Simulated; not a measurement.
MgCr$_{2}$O$_{4}$: checking an input

MgCr$_{2}$O$_{4}$ is taken as a measured crystal structure (space group Fd-3m), 14 atoms in the cell. Sizeable forces remain on the atoms, so the positions aren't those of the computed minimum. Source: COD entry 9006182, which need not be the ambient phase.

Computed with an electronic-structure code, DFT, PBE, PAW, plane waves, scalar-relativistic.

```yaml
crystal:
  lattice:
    - [0.0, 4.16695, 4.16695]
    - [4.16695, 0.0, 4.16695]
    - [4.16695, 4.16695, 0.0]
  atoms:
    - { symbol: Mg, position: [0.75, 0.75, 0.75] }
    - { symbol: Mg, position: [0.5, 0.5, 0.5] }
    - { symbol: Cr, position: [0.125, 0.125, 0.125] }
    - { symbol: Cr, position: [0.625, 0.125, 0.125] }
    - { symbol: Cr, position: [0.125, 0.125, 0.625] }
    - { symbol: Cr, position: [0.125, 0.625, 0.125] }
    - { symbol: O, position: [0.8857, 0.8857, 0.8857] }
    - { symbol: O, position: [0.9071, 0.3643, 0.3643] }
    - { symbol: O, position: [0.8857, 0.8857, 0.3429] }
    - { symbol: O, position: [0.3643, 0.9071, 0.3643] }
    - { symbol: O, position: [0.3429, 0.8857, 0.8857] }
    - { symbol: O, position: [0.3643, 0.3643, 0.3643] }
    - { symbol: O, position: [0.8857, 0.3429, 0.8857] }
    - { symbol: O, position: [0.3643, 0.3643, 0.9071] }
hamiltonian:
  xc: pbe
  pseudopotentials: { kind: paw }
basis:
  ecutwfc: 420
kpoints:
  mp_grid: { grid: [3, 3, 3] }
scf:
  occupations: { method: gaussian, width: 0.03 }
  lower_state_search: "off"
  mixing: { beta: -0.3 }
output:
  forces: true
  stress: true
```

A semilocal functional without U tends to delocalise d and f electrons, and can give a metal where the real compound is an insulator. Spin is off, though the compound may be magnetic.

Command:
```sh
dft run input.yaml --threads 2 --pin off --max-ram 5120MiB --backend cpu --events-out ev --progress --plain --runs-dir out
```

Machine: 2 threads of Arm Neoverse V1, on a shared host.

Problem. Does the program run this input?

Solution. No, it refuses it: invalid value for `scf.mixing.beta`: must be finite and in (0, 1]; got -0.3

Problem. What has to change?

Solution. The fault: negative β. The mixing step has to be positive. 
